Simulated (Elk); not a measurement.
**Ge: equation of state with PBEsol**

**The experiment to reproduce.**

From “Sub-monolayer structures of Ag overlayers on Ge(111): experimental observations and first-principles study”, 2019, arxiv:1908.00180, for a bulk crystal of Ge: bulk modulus 75.8 GPa.

The system is Ge.

```
CELL_PARAMETERS angstrom
0.00000 2.82891 2.82891
2.82891 0.00000 2.82891
2.82891 2.82891 0.00000
ATOMIC_POSITIONS crystal
Ge 0.75000 0.75000 0.75000
Ge 0.50000 0.50000 0.50000
```

```
Program             : Elk 11.2.3 (patched build)
Task                : equation of state
Functional          : PBEsol
Potentials or basis : APW+lo converged
rgkmax              : 10
k mesh              : 8 × 8 × 8
Occupations         : fermi-dirac, width 0.05 eV
Spin                : no spin polarisation
Muffin-tin radii    : Ge 2.16 bohr
gmaxvr              : 20
lmaxapw             : 10
lmaxo               : 8
nrmtscf             : 1.5
nxlo                : 2
lorbcnd             : yes
nempty              : 8
epspot              : 1e-06
epsengy             : 1e-05
maxscl              : 120
tforce              : yes
```

The equilibrium volume is 22.86 Å³/atom, the bulk modulus is 66 GPa and the pressure derivative of the bulk modulus is 4.7 (rough: it moves with the points fitted).

Energy against volume, from the lowest point:
```csv
volume (Å³/atom),energy (meV/atom)
21.281,25.31
21.733,12.06
22.186,3.85
22.639,0.01
23.092,0.00
23.545,3.54
23.997,10.26
```

All runs of the series together: 4.8 min on 4 threads of Arm Neoverse V1, with other jobs on the host.

Measured bulk modulus of Ge: 75.8 GPa (quoted in “Sub-monolayer structures of Ag overlayers on Ge(111): experimental observations and first-principles study”, 2019, arxiv:1908.00180). This calculation gives 66 GPa (-12.6 %). The fit is for a static lattice scaled at fixed shape and fixed fractional positions. The cell as given is a measured one (22.64 Å³/atom); PBEsol puts the equilibrium volume +1.0 % from it, thermal expansion not counted.
